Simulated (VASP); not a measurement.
Runs of VASP 6.6.1 on FeNi (Tetrataenite). The structure is tetragonal, space group P4/mmm (No. 123). The conventional cell has a = 2.533 Å, b = 2.533 Å, c = 3.582 Å, α = 90.00°, β = 90.00°, γ = 90.00°. Ni (site symmetry 4/mmm) is surrounded by 8 Fe at 2.53 Å and 4 Ni at 2.53 Å. Fe (site symmetry 4/mmm) is surrounded by 8 Ni at 2.53 Å and 4 Fe at 2.53 Å. 

```csv
task,level,potentials or basis,cell,cutoff (eV),gap on the mesh (eV),pressure (GPa),moment (μB),relaxed volume (Å³/atom)
band structure,RPBE,"VASP PAW PBE potentials, release 64 (Ni, Fe)",as given,520,-,(a),3.32,-
band structure,LDA,"VASP PAW LDA potentials, release 64 (Ni, Fe)",as given,520,-,-,3.24,-
relaxation of cell and atoms,PBEsol,"VASP PAW PBE potentials, release 64 (Ni, Fe)",relaxed,600,none,-0.1,3.25,10.81
relaxation of cell and atoms,RPBE,"VASP PAW PBE potentials, release 64 (Ni, Fe)",relaxed,600,none,0.0,3.35,11.69
band structure,PBEsol,"VASP PAW PBE potentials, release 64 (Ni, Fe)",as given,520,-,-11.4,(b),-
```

Alike in all rows: spin collinear, ferromagnetic start; k mesh 10 × 10 × 8; smearing fermi-dirac 0.05 eV.

**Question.** Estimate the missing entries.

**Answer.** (a) 2.9; (b) 3.30.

Caveats: the PAW data sets were made with another functional, which shifts forces and pressure a little (some runs).

A gap of «none» marks a metal or a gap under the smearing width.

Runs at the PBE level aren't shown here.

Wall time of the runs with 2 atoms in the input: PBEsol band structure, 43 s; LDA band structure, 50 s; RPBE band structure, 65 s; RPBE cell relaxation, 84 s; PBEsol cell relaxation, 2.1 min. They ran on one MPI rank of Intel Xeon 6975P-C (Granite Rapids). Launch command: `mpirun -np 1 vasp_std > vasp.out`. This isn't a like-for-like benchmark. The hosts were shared with other jobs, which can slow a run.
